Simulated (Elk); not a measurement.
The system is NaCl.

```
Cl Na
1.0
     0.00000    2.79406    2.79406
     2.79406    0.00000    2.79406
     2.79406    2.79406    0.00000
Cl Na
1 1
Direct
  0.50000 0.50000 0.50000
  0.00000 0.00000 0.00000
```

The cell is a database's computed one.

Base run:

- Program: Elk 11.2.3 (patched build)
- Functional: PBEsol
- Potentials or basis: APW+lo
- rgkmax: 8
- k mesh: 8 × 8 × 8
- Occupations: fermi-dirac, width 0.05 eV
- Spin: no spin polarisation

Its results: band gap on the k mesh 5.05 eV, direct.

The run is repeated on the same cell with these changes: functional from PBEsol to LDA. What comes out?

Band gap on the k mesh 4.81 eV, direct.

Wall time of the runs with 2 atoms in the input: LDA band structure, 13 s; PBEsol band structure, 14 s. They ran on 2 threads of Arm Neoverse V1. Each time covers all that its run computed. The hosts were shared with other jobs.
